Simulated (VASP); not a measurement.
# AlGaN2 (P-4m2) in VASP: notebook

The runs below take AlGaN2 through single point, with PBE.

All numbers are computed with VASP 6.6.1; they aren't measurements. Logs are shortened: lines on timing, memory, paths and dates and some standing lists are left out, and cuts for length are marked.

### 1 The undisturbed crystal

It takes space group P-4m2 (No. 115, tetragonal). Conventional cell: a = 3.168 Å, b = 3.168 Å, c = 4.463 Å, α = 90.00°, β = 90.00°, γ = 90.00°. Around Al (site symmetry -4m2) lie 4 N at 1.91 Å. Ga (site symmetry -4m2) has 4 N at 1.97 Å as nearest neighbours. N (site symmetry 2mm) is surrounded by 2 Al at 1.91 Å and 2 Ga at 1.97 Å.

The cell comes from a database or a generator and needn't be the stable form of this composition.

### 2 Single point, PBE (strained and moved within the space group)

INCAR

```
SYSTEM = AlGaN2
PREC = Accurate ; ENCUT = 520
EDIFF = 1E-6 ; ISMEAR = 0
SIGMA = 0.02 ; LREAL = .False.
LASPH = .True. ; NELM = 100
ALGO = Fast ; ISIF = 2
LWAVE = .False. ; LCHARG = .True.
GGA = PE ; LELF = .True.
LVHAR = .True. ; NBANDS = 21
```

KPOINTS

```
Automatic mesh
0
Gamma
  10 10 6
  0 0 0
```

POSCAR

```
AlGaN2
1.0
    3.2281306131      0.0000000000      0.0000000000
    0.0000000000      3.2281306131      0.0000000000
    0.0000000000      0.0000000000      4.6130897271
Al Ga N
1 1 2
Direct
    0.5000000000      0.5000000000      0.5000000000
    0.0000000000      0.0000000000      0.0000000000
    0.5000000000      0.0000000000      0.7574456242
    0.0000000000      0.5000000000      0.2425543758
```

Potentials or basis: VASP PAW PBE potentials, release 64 (Al, Ga_d, N).

Started as:

```
cat potpaw_PBE.64/Al/POTCAR potpaw_PBE.64/Ga_d/POTCAR potpaw_PBE.64/N/POTCAR > POTCAR
mpirun -np 1 vasp_std > vasp.out
```

OUTCAR:

```text
SYSTEM = AlGaN2
   PREC = Accurate
   ENCUT = 520
   EDIFF = 1E-6
   ISMEAR = 0
   LREAL = .False.
   LASPH = .True.
   NELM = 100
   ISIF = 2
   GGA = PE

 ion  position               nearest neighbor table
   1  0.500  0.500  0.500-   3 2.00   4 2.00   3 2.00   4 2.00
   2  0.000  0.000  0.000-   3 1.96   4 1.96   4 1.96   3 1.96
   3  0.500  0.000  0.757-   2 1.96   2 1.96   1 2.00   1 2.00
   4  0.000  0.500  0.243-   2 1.96   2 1.96   1 2.00   1 2.00

  LATTYP: Found a simple tetragonal cell.
 ALAT       =     3.2281306131
 C/A-ratio  =     1.4290282148

  Lattice vectors:

 A1 = (   3.2281306131,   0.0000000000,   0.0000000000)
 A2 = (   0.0000000000,   3.2281306131,   0.0000000000)
 A3 = (   0.0000000000,   0.0000000000,   4.6130897271)

Analysis of symmetry for initial positions (statically):
=====================================================================
 Subroutine PRICEL returns:
 Original cell was already a primitive cell.

 Routine SETGRP: Setting up the symmetry group for a
 simple tetragonal supercell.

 Subroutine GETGRP returns: Found  8 space group operations
 (whereof  8 operations were pure point group operations)
 out of a pool of 16 trial point group operations.

The static configuration has the point symmetry D_2d.

Analysis of symmetry for dynamics (positions and initial velocities):
=====================================================================
 Subroutine PRICEL returns:
 Original cell was already a primitive cell.

 Routine SETGRP: Setting up the symmetry group for a
 simple tetragonal supercell.

 Subroutine GETGRP returns: Found  8 space group operations
 (whereof  8 operations were pure point group operations)
 out of a pool of 16 trial point group operations.

The dynamic configuration has the point symmetry D_2d.

 Subroutine INISYM returns: Found  8 space group operations
 (whereof  8 operations are pure point group operations),
 and found     1 'primitive' translations

----------------------------------------------------------------------------------------

                                     Primitive cell

  volume of cell :      48.0722

  direct lattice vectors                    reciprocal lattice vectors
     3.228130613  0.000000000  0.000000000     0.309776809  0.000000000  0.000000000
     0.000000000  3.228130613  0.000000000     0.000000000  0.309776809  0.000000000
     0.000000000  0.000000000  4.613089727     0.000000000  0.000000000  0.216774453

  length of vectors
     3.228130613  3.228130613  4.613089727     0.309776809  0.309776809  0.216774453

  position of ions in fractional coordinates (direct lattice)
     0.500000000  0.500000000  0.500000000
     0.000000000  0.000000000  0.000000000
     0.500000000  0.000000000  0.757445624
     0.000000000  0.500000000  0.242554376

  ion indices of the primitive-cell ions
   primitive index   ion index
                 1           1
                 2           2
                 3           3
                 4           4

----------------------------------------------------------------------------------------

 KPOINTS: Automatic mesh

Automatic generation of k-mesh.
 Grid dimensions read from file:
 generate k-points for:   10   10    6

 Generating k-lattice:

  Cartesian coordinates                     Fractional coordinates (reciprocal lattice)
     0.030977681  0.000000000  0.000000000     0.100000000  0.000000000  0.000000000
     0.000000000  0.030977681  0.000000000     0.000000000  0.100000000  0.000000000
     0.000000000  0.000000000  0.036129075     0.000000000  0.000000000  0.166666667

  Length of vectors
     0.030977681  0.030977681  0.036129075

  Shift w.r.t. Gamma in fractional coordinates (k-lattice)
     0.000000000  0.000000000  0.000000000

 Subroutine IBZKPT returns following result:
 ===========================================

 Found     84 irreducible k-points:

 Following reciprocal coordinates:
            Coordinates               Weight
  0.000000  0.000000  0.000000      1.000000
  0.100000  0.000000  0.000000      4.000000
  0.200000  0.000000  0.000000      4.000000
  0.300000  0.000000  0.000000      4.000000
  0.400000  0.000000  0.000000      4.000000
  0.500000  0.000000  0.000000      2.000000
[... 16 lines left out ...]
  0.100000  0.000000  0.166667      8.000000
  0.200000  0.000000  0.166667      8.000000
 [... further k-points ...]
   k-points           NKPTS =     84   k-points in BZ     NKDIM =     84   number of bands    NBANDS=     21
   number of dos      NEDOS =    301   number of ions     NIONS =      4
   total plane-waves  NPLWV =  20736
   dimension x,y,z NGX =    24 NGY =   24 NGZ =   36
   dimension x,y,z NGXF=    48 NGYF=   48 NGZF=   72
   ions per type =               1   1   2
   NGX,Y,Z   is equivalent  to a cutoff of  12.36, 12.36, 12.97 a.u.
   NGXF,Y,Z  is equivalent  to a cutoff of  24.72, 24.72, 25.95 a.u.
 SYSTEM =  AlGaN2
   PREC   = accura    normal or accurate (medium, high low for compatibility)
   ISTART =      0    job   : 0-new  1-cont  2-samecut
   ICHARG =      2    charge: 1-file 2-atom 10-const
   ISPIN  =      1    spin polarized calculation?
   LNONCOLLINEAR =      F non collinear calculations
   LSORBIT =      F    spin-orbit coupling
   LASPH  =      T    aspherical Exc in radial PAW
   ENCUT  =  520.0 eV  38.22 Ry    6.18 a.u.   6.00  6.00  8.58*2*pi/ulx,y,z
   NELM   =    100;   NELMIN=  2; NELMDL= -5     # of ELM steps
   EDIFF  = 0.1E-05   stopping-criterion for ELM
   LREAL  =      F    real-space projection
   EDIFFG = 0.1E-04   stopping-criterion for IOM
   NSW    =      0    number of steps for IOM
   IBRION =     -1    ionic relax: 0-MD 1-quasi-New 2-CG
   NFREE  =      0    steps in history (QN), initial steepest desc. (CG)
   ISIF   =      2    stress and relaxation
   ISYM   =      2    0-nonsym 1-usesym 2-fastsym
   POTIM  = 0.5000    time-step for ionic-motion
   TEBEG  =    0.0;   TEEND  =   0.0 temperature during run
   PSTRESS=    0.0 pullay stress
   NELECT =      26.0000    total number of electrons
   NUPDOWN=      -1.0000    fix difference up-down
   EMIN   =  10.00;   EMAX   =-10.00  energy-range for DOS
   EFERMI =   0.00;   METHOD = LEGACY
   ISMEAR =     0;   SIGMA  =   0.02  broadening in eV -4-tet -1-fermi 0-gaus
   EFERMI_NEDOS =   21; number of points for ismear=-14 and -15
   IALGO  =     68    algorithm
   IMIX   =      4    mixing-type and parameters
     AMIX     =   0.40;   BMIX     =  1.00
     AMIX_MAG =   1.60;   BMIX_MAG =  1.00
  volume/ion in A,a.u.               =      12.02        81.10
  Fermi-wavevector in a.u.,A,eV,Ry     =   1.333832  2.520578 24.206244  1.779109
  Thomas-Fermi vector in A             =   2.462660
   LORBIT       =      0    0 simple, 1 ext, 2 COOP (PROOUT), +10 PAW based schemes
   GGA     = PE    functional components
   LHFCALC =     F    Hartree Fock is set to
   AEXX    =    0.0000 exact exchange contribution
   IVDW    =     0    specifies the selected vdW correction
   LEPSILON=     F    determine dielectric tensor
   LRPA    =     F    only Hartree local field effects (RPA)
 non-spin polarized calculation
 RMM-DIIS sequential band-by-band and
 Gauss-broadening in eV      SIGMA  =   0.02
  energy-cutoff  :      520.00
  volume of cell :       48.07
 maximum number of plane-waves:      1312
   NGX = 13   NGY = 13   NGZ = 17

 number of electron      26.0000016 magnetization

 Free energy of the ion-electron system (eV)
  ---------------------------------------------------
  ext. energy  EPLUGINS =         0.00000000
  ---------------------------------------------------
  free energy    TOTEN  =       -26.71155558 eV

  energy without entropy =      -26.71155558  energy(sigma->0) =      -26.71155558

 E-fermi :   4.9507     XC(G=0): -10.8665

 val. band max:        4.7913275116   @ k =   0.0000   0.0000   0.0000
 cond. band min:       6.9197790085   @ k =   0.0000   0.0000   0.0000
 fundamental gap:      2.1284514969
 Fermi energy:         4.9506620426

 k-point     1 :       0.0000    0.0000    0.0000
  band No.  band energies     occupation
      1     -10.1578      2.00000
      2      -9.1620      2.00000
      3      -8.1646      2.00000
      4      -8.1646      2.00000
      5      -8.1105      2.00000
      6      -7.9612      2.00000
[... 13 lines left out ...]
     20      16.1832      0.00000
     21      18.5587      0.00000

 k-point     2 :       0.1000    0.0000    0.0000
  band No.  band energies     occupation
      1     -10.0849      2.00000
      2      -9.1588      2.00000
      3      -8.1632      2.00000
      4      -8.1586      2.00000
      5      -8.1018      2.00000
      6      -7.9672      2.00000
[... 13 lines left out ...]
     20      16.1109      0.00000
     21      18.3097      0.00000

 k-point     3 :       0.2000    0.0000    0.0000
  band No.  band energies     occupation
      1      -9.8866      2.00000
      2      -9.1539      2.00000
      3      -8.1597      2.00000
      4      -8.1302      2.00000
      5      -8.0659      2.00000
      6      -7.9827      2.00000
[... 13 lines left out ...]
     20      15.8842      0.00000
     21      17.8027      0.00000
[... 457 lines left out ...]
 k-point    23 :       0.1000    0.0000    0.1667
  band No.  band energies     occupation
      1      -9.9945      2.00000
      2      -9.1779      2.00000
      3      -8.1643      2.00000
      4      -8.1563      2.00000
      5      -8.0985      2.00000
      6      -7.9671      2.00000
[... 13 lines left out ...]
     20      15.7545      0.00000
     21      18.0829      0.00000

 k-point    24 :       0.2000    0.0000    0.1667
  band No.  band energies     occupation
      1      -9.8122      2.00000
      2      -9.1673      2.00000
      3      -8.1607      2.00000
      4      -8.1165      2.00000
      5      -8.0655      2.00000
      6      -7.9826      2.00000
[... 13 lines left out ...]
     20      15.6438      0.00000
     21      17.4919      0.00000

 [... further k-points ...]

------------------------ aborting loop because EDIFF is reached ----------------------------------------

  FORCE on cell =-STRESS in cart. coord.  units (eV):
  Direction    XX          YY          ZZ          XY          YZ          ZX
  --------------------------------------------------------------------------------------
  -------------------------------------------------------------------------------------
  Total       -2.9111893     -2.9111893     -3.5500224      0.0000000      0.0000000      0.0000000
  in kB      -97.0257320    -97.0257320   -118.3171149      0.0000000      0.0000000      0.0000000
  external PRESSURE =    -104.1228596 kB  Pullay stress =       0.0000000 kB

 VOLUME and BASIS-vectors are now :
 -----------------------------------------------------------------------------
  energy-cutoff  :      520.00
  volume of cell :       48.07
      direct lattice vectors                 reciprocal lattice vectors
     3.228130613  0.000000000  0.000000000     0.309776809  0.000000000  0.000000000
     0.000000000  3.228130613  0.000000000     0.000000000  0.309776809  0.000000000
     0.000000000  0.000000000  4.613089727     0.000000000  0.000000000  0.216774453

 POSITION                                       TOTAL-FORCE (eV/Angst)
 -----------------------------------------------------------------------------------
      1.61407      1.61407      2.30654         0.000000     -0.000000      0.000000
      0.00000      0.00000      0.00000         0.000000     -0.000000      0.000000
      1.61407      0.00000      3.49416         0.000000      0.000000     -1.768911
      0.00000      1.61407      1.11893         0.000000      0.000000      1.768911
 -----------------------------------------------------------------------------------
    total drift:                                0.000000      0.000000      0.000000

  FREE ENERGIE OF THE ION-ELECTRON SYSTEM (eV)
  ---------------------------------------------------
  free  energy   TOTEN  =       -26.7115555814 eV

  energy  without entropy=      -26.7115555814  energy(sigma->0) =      -26.71155558
```

It took 3.8 min on 1 thread of AMD EPYC 7R43 (Zen 3), shared host; peak memory 0.17 GiB.

Results:

* Free energy: -26.7116 eV
* Pressure: -10.4 GPa
* Largest force: 1.769 eV/Å
* Band gap on the k mesh: 2.13 eV, direct

Forces on the atoms (eV/Å):
```
Al   0.000  0.000  0.000
Ga   0.000  0.000  0.000
N    0.000  0.000 -1.769
N    0.000  0.000  1.769
```

Stress tensor (GPa, compression positive):
```
 -9.70   0.00   0.00
  0.00  -9.70   0.00
  0.00   0.00 -11.83
```

Caveat: forces of over 1 eV/Å show positions far from the minimum, so gaps and moduli don't describe the material at rest.

### 3 Single point, PBE (N replaced by As, lengths x 1.150, strained and moved within the space group)

INCAR

```
PREC = Accurate
ENCUT = 520
EDIFF = 1E-7
ISMEAR = 0
SIGMA = 0.01
LREAL = F
LASPH = T
NELM = 100
ALGO = Fast
ISIF = 2
LWAVE = F
LCHARG = T
GGA = PE
LELF = T
LVHAR = T
NBANDS = 21
```

KPOINTS

```
Automatic mesh
0
Gamma
  10 10 8
```

POSCAR

```
AlGaAs2
1.0
    3.7168336398      0.0000000000      0.0000000000
    0.0000000000      3.7168336398      0.0000000000
    0.0000000000      0.0000000000      4.7773446696
Al Ga As
1 1 2
Direct
    0.5000000000      0.5000000000      0.5000000000
    0.0000000000      0.0000000000      0.0000000000
    0.5000000000      0.0000000000      0.6903127744
    0.0000000000      0.5000000000      0.3096872256
```

Potentials or basis: VASP PAW PBE potentials, release 64 (Al, Ga_d, As).

Started as:

```
cat potpaw_PBE.64/Al/POTCAR potpaw_PBE.64/Ga_d/POTCAR potpaw_PBE.64/As/POTCAR > POTCAR
mpirun -np 1 vasp_std > vasp.out
```

OUTCAR:

```text
PREC = Accurate
   ENCUT = 520
   EDIFF = 1E-7
   ISMEAR = 0
   LREAL = F
   LASPH = T
   NELM = 100
   ISIF = 2
   GGA = PE

 ion  position               nearest neighbor table
   1  0.500  0.500  0.500-   3 2.07   4 2.07   3 2.07   4 2.07
   2  0.000  0.000  0.000-   3 2.38   4 2.38   4 2.38   3 2.38
   3  0.500  0.000  0.690-   1 2.07   1 2.07   2 2.38   2 2.38
   4  0.000  0.500  0.310-   1 2.07   1 2.07   2 2.38   2 2.38

  LATTYP: Found a simple tetragonal cell.
[... 778 lines left out ...]
  Direction    XX          YY          ZZ          XY          YZ          ZX
  --------------------------------------------------------------------------------------
  -------------------------------------------------------------------------------------
  Total       25.4781516     25.4781516     16.6113006      0.0000000     -0.0000000      0.0000000
  in kB      618.5085087    618.5085087    403.2565201      0.0000000     -0.0000000      0.0000000
  external PRESSURE =     546.7578459 kB  Pullay stress =       0.0000000 kB

 VOLUME and BASIS-vectors are now :
 -----------------------------------------------------------------------------
  energy-cutoff  :      520.00
  volume of cell :       66.00
      direct lattice vectors                 reciprocal lattice vectors
     3.716833640  0.000000000  0.000000000     0.269046209  0.000000000  0.000000000
     0.000000000  3.716833640  0.000000000     0.000000000  0.269046209  0.000000000
     0.000000000  0.000000000  4.777344670     0.000000000  0.000000000  0.209321301

 POSITION                                       TOTAL-FORCE (eV/Angst)
 -----------------------------------------------------------------------------------
      1.85842      1.85842      2.38867         0.000000     -0.000000      0.000000
      0.00000      0.00000      0.00000        -0.000000      0.000000      0.000000
      1.85842      0.00000      3.29786        -0.000000      0.000000      5.658523
      0.00000      1.85842      1.47948        -0.000000      0.000000     -5.658523
 -----------------------------------------------------------------------------------
    total drift:                               -0.000000     -0.000000     -0.000000

  FREE ENERGIE OF THE ION-ELECTRON SYSTEM (eV)
  ---------------------------------------------------
  free  energy   TOTEN  =       -12.7547835355 eV

  energy  without entropy=      -12.7547835355  energy(sigma->0) =      -12.75478354
```

stdout:

```text
POSCAR found type information on POSCAR AlGaAs
 POSCAR found :  3 types and       4 ions
 scaLAPACK will be used
 LDA part: xc-table for (Slater+PW92), standard interpolation
 POSCAR, INCAR and KPOINTS ok, starting setup
 FFT: planning ... GRIDC
 FFT: planning ... GRID_SOFT
 FFT: planning ... GRID
 WAVECAR not read
 entering main loop
WARNING in EDDRMM: call to ZHEGV failed, returncode =   8  4     18
```

It took 6.4 min on 1 thread of AMD EPYC 7R43 (Zen 3), shared host; peak memory 0.24 GiB.

Results:

```yaml
Free_energy: -12.7548 eV
Pressure: 54.7 GPa
Largest_force: 5.659 eV/Å
Band_gap_on_the_k_mesh: 0.15 eV, indirect (least direct gap 0.86 eV)
```

Forces in eV/Å, atoms in the order of the input:
```
Al   0.000  0.000  0.000
Ga   0.000  0.000  0.000
As   0.000  0.000  5.659
As   0.000  0.000 -5.659
```

Caveat: so large a pressure means that the cell lies far from this level's equilibrium, or that cutoff or potentials fall short; forces of over 1 eV/Å show positions far from the minimum, so gaps and moduli don't describe the material at rest. A k mesh can miss the band edges.

### 4 Single point, PBE (Al replaced by In, lengths x 1.033, strained and moved within the space group)

INCAR

```
PREC = Accurate
ENCUT = 520
EDIFF = 1E-6
ISMEAR = 0
SIGMA = 0.01
LREAL = False
LASPH = True
NELM = 100
ALGO = Fast
ISIF = 2
LWAVE = False
LCHARG = True
GGA = PE
LELF = True
LVHAR = True
NBANDS = 26
```

KPOINTS is that of step 3.

POSCAR

```
InGaN2
1.0
    3.4043932067      0.0000000000      0.0000000000
    0.0000000000      3.4043932067      0.0000000000
    0.0000000000      0.0000000000      4.7949931172
In Ga N
1 1 2
Direct
    0.5000000000      0.5000000000      0.5000000000
    0.0000000000      0.0000000000      0.0000000000
    0.5000000000      0.0000000000      0.7382648100
    0.0000000000      0.5000000000      0.2617351900
```

Potentials or basis: VASP PAW PBE potentials, release 64 (In_d, Ga_d, N).

Started as:

```
cat potpaw_PBE.64/In_d/POTCAR potpaw_PBE.64/Ga_d/POTCAR potpaw_PBE.64/N/POTCAR > POTCAR
mpirun -np 1 vasp_std > vasp.out
```

Wall time 16 min (1 thread of AMD EPYC 7R43 (Zen 3), shared host); peak memory 0.24 GiB.

It converged, with:

```yaml
Free_energy: -21.9462 eV
Pressure: 4.9 GPa
Largest_force: 3.533 eV/Å
Band_gap_on_the_k_mesh: 0.18 eV, direct
```

Forces on the atoms (eV/Å):
```
In   0.000  0.000  0.000
Ga   0.000  0.000  0.000
N    0.000  0.000  3.533
N    0.000  0.000 -3.533
```

Stress tensor (GPa, compression positive):
```
5.80 0.00 0.00
0.00 5.80 0.00
0.00 0.00 3.19
```

Levels at points of the mesh, in eV from the valence-band top:
| k point | band 16 | band 17 | band 18 | band 19 | band 20 | band 21 |
| --- | --- | --- | --- | --- | --- | --- |
| (0.00, 0.00, 0.00) | 0.00 | 0.00 | 0.00 | 0.18 | 3.04 | 5.96 |
| (0.50, 0.00, 0.00) | -2.52 | -1.07 | -0.85 | 4.27 | 5.30 | 6.45 |
| (0.50, 0.50, 0.00) | -2.47 | -2.47 | -2.23 | 3.03 | 3.03 | 4.72 |
| (0.00, 0.00, 0.50) | -1.64 | -1.03 | -1.03 | 3.11 | 3.44 | 6.35 |
| (0.50, 0.00, 0.50) | -1.05 | -0.78 | -0.67 | 2.69 | 4.16 | 6.97 |
| (0.50, 0.50, 0.50) | -3.24 | -3.15 | -3.06 | 5.45 | 5.45 | 5.56 |

Caveat: spin-orbit coupling is left out, which moves the levels of the heavy elements; forces of over 1 eV/Å show positions far from the minimum, so gaps and moduli don't describe the material at rest.

(Part 1 of 2 ends here.)
